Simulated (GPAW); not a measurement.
Runs of GPAW 26.7.0 on NbB2. It takes space group P6/mmm (No. 191, hexagonal). Conventional cell: a = 3.086 Å, b = 3.086 Å, c = 3.306 Å, α = 90.00°, β = 90.00°, γ = 120.00°. Around Nb (site symmetry 6/mmm) lie 12 B at 2.43 Å. B (site symmetry -6m2) has 3 B at 1.78 Å as nearest neighbours. 

| task | level | potentials or basis | spin | cell | k mesh | smearing | band path | band points | spin axis theta (degrees) | spin axis phi (degrees) | soc after scf | gap on the mesh (eV) | pressure (GPa) |
| --- | --- | --- | --- | --- | --- | --- | --- | --- | --- | --- | --- | --- | --- |
| band structure | RPBE | the program's PAW data sets (release 1.2.1) made for this functional, pw | off | as given | 10 × 10 × 8 | fermi-dirac 0.05 eV | GMKGALHA,LM,KH | 80 | - | - | - | - | 9.6 |
| single point | PBEsol | PAW data sets generated in the run's folder for this functional, pw | off | as given | 10 × 10 × 8 | gaussian 0.1 eV | - | - | - | - | - | none | -0.7 |
| band structure | PBEsol | PAW data sets generated in the run's folder for this functional, pw | SOC, no magnetisation | as given | 7 × 7 × 6 | fermi-dirac 0.05 eV | GMKGALHA,LM,KH | 60 | 54.7 | 45 | second variation | - | (a) |
| relaxation of cell and atoms | PBEsol | PAW data sets generated in the run's folder for this functional, pw | off | relaxed | 10 × 10 × 8 | fermi-dirac 0.05 eV | - | - | - | - | - | none | 0.1 |
| single point | RPBE | the program's PAW data sets (release 1.2.1) made for this functional, pw | off | as given | 10 × 10 × 8 | gaussian 0.1 eV | - | - | - | - | - | none | 9.6 |

Alike in all rows: cutoff (eV) 800.

Task: Estimate the missing entries.

Result: (a) -0.5.

Caveats: spin-orbit coupling was added after a scalar SCF, so levels and gaps hold it while energy, forces, pressure and moments don't (some runs); this program's spin-orbit splittings come out too wide for heavy elements (some runs); the real-space grid changes only in steps as the cell moves (some runs).

A k mesh can miss the band edges, and rows without SOC leave out spin-orbit coupling on Nb.

A gap of «none» marks a metal or a gap under the smearing width.

Runs at the PBE level aren't shown here.

Wall times with 3 atoms in the input: RPBE single point, 35 s; PBEsol single point, 36 s; PBEsol band structure, 40 s; RPBE band structure, 63 s; PBEsol cell relaxation, 4.7 min. They ran on one thread of Arm Neoverse V2. The times give a sense of scale, and aren't a controlled comparison. The hosts were shared with other jobs.
